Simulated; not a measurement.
Here is a calculation.

input.yaml

```yaml
crystal:
  lattice: { a: 4.0384230103, b: 3.9230658863, c: 4.0053479944, alpha: 60.2952279251, beta: 59.8450144317, gamma: 58.280102734 }
  atoms:
    - { symbol: Se, position: [0.5, 0.5, 0.5] }
    - { symbol: Ge, position: [0.0, 0.0, 0.0] }
kpoints:
  mp_grid: { grid: [8, 8, 8] }
  band_path:
    path: [[-0.5, -0.5, -0.5], [0.0, 0.0, 0.0], [0.5, 0.0, 0.0]]
    npoints: 12
scf:
  occupations: { method: tetrahedron }
hamiltonian:
  xc: { exchange: pbe, correlation: lyp }
  pseudopotentials: { kind: all_electron, lapw: { basis_error: 0.0005 } }
output:
  forces: true
  stress: true
  eigenvalues: true
```

Potentials or basis: all-electron LAPW, scalar-relativistic.

Run with:

```sh
$ dft run input.yaml --threads 1 --pin off --max-ram 2560MiB --backend cpu --events-out ev --progress --plain --runs-dir out
```

Task: Estimate the band gap along the path.

Result: None (metal or under the smearing width).

Task: What does it give for the pressure?

Result: 6.9 GPa.

Levels at the corners of the path, in eV from the Fermi level:
| point | band 20 | band 21 | band 22 | band 23 | band 24 | band 25 | band 26 | band 27 |
| --- | --- | --- | --- | --- | --- | --- | --- | --- |
| X | -9.66 | -2.15 | -1.95 | 0.06 | 0.15 | 0.66 | 0.79 | 9.60 |
| Γ | -5.72 | -2.69 | -2.32 | -2.09 | 3.54 | 3.88 | 4.52 | 6.01 |
| Y | -9.62 | -2.15 | -2.02 | 0.07 | 0.07 | 0.58 | 0.68 | 9.59 |

Caveat: with tetrahedron occupations forces and stress needn't match the slope of the energy.

Time and hardware: the PBE-LYP band structure behind this (2 atoms in its input) took 78 s of wall time on one thread of Intel Xeon Platinum 8259CL (Skylake/Cascade Lake), with a peak memory of 0.92 GiB. The host was shared, so the time is rough. The program was a development build.
